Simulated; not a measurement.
## CrCuO2: does the functional change the magnetic order?

```
Cr Cu O
1.0
     2.97400    0.00000    0.00000
    -1.48700    2.57556    0.00000
     0.00000    0.00000   11.40000
Cr Cu O
2 2 4
Direct
  0.00000 0.00000 0.00000
  0.00000 0.00000 0.50000
  0.33333 0.66667 0.25000
  0.66667 0.33333 0.75000
  0.33333 0.66667 0.08810
  0.66667 0.33333 0.58810
  0.33333 0.66667 0.41190
  0.66667 0.33333 0.91190
```

The same starts (parallel, antiparallel patterns that fit this cell, and no moments) were run with plane-wave PAW DFT (atoms fixed, collinear spin, no spin-orbit coupling; 11×11×3 Γ-centred mesh, fermi-dirac occupations of width 0.050 eV) at these levels: PBE, 420 eV; PBE with U_eff = 3.5 eV on Cr d (all-electron-ortho-atomic projectors), 420 eV.

How do order, exchange and moments depend on the level?

The runs give, at zero smearing:

```csv
level,lowest state,mean moment on Cr (μB),parallel less best compensated antiparallel (meV per Cr),gain over no moments (meV per Cr)
PBE,"antiparallel, compensated",2.39,+2,1341
PBE + U,"antiparallel, compensated",2.48,+1,3049
```

Site moments are taken in small spheres that don't touch (radius about 0.4 of the atom's shortest bond), so those of the magnetic atoms read low. The two orders aren't resolved at any level: the difference runs from +1 to +2 meV per Cr.

The cell is that of a Crystallography Open Database entry, unchanged.

Caveats: only orders that fit this cell were tried, so the true order may need a larger cell or canted moments; atoms and cell are held at the entry's values; differences under about 5 meV per magnetic atom weren't tested against a denser mesh or another U, and are taken as unresolved; the U is a value in common use, not computed for this crystal; the state without moments isn't the paramagnet, so the last column is no ordering energy, and a U inflates it; the entry's cell stands up to +7 GPa off zero pressure at these levels; the nearest magnetic pairs stand parallel in every state found, so their coupling isn't measured; the nearest magnetic atoms form triangles, which frustrates antiparallel coupling, so the true order may be non-collinear or need another cell.
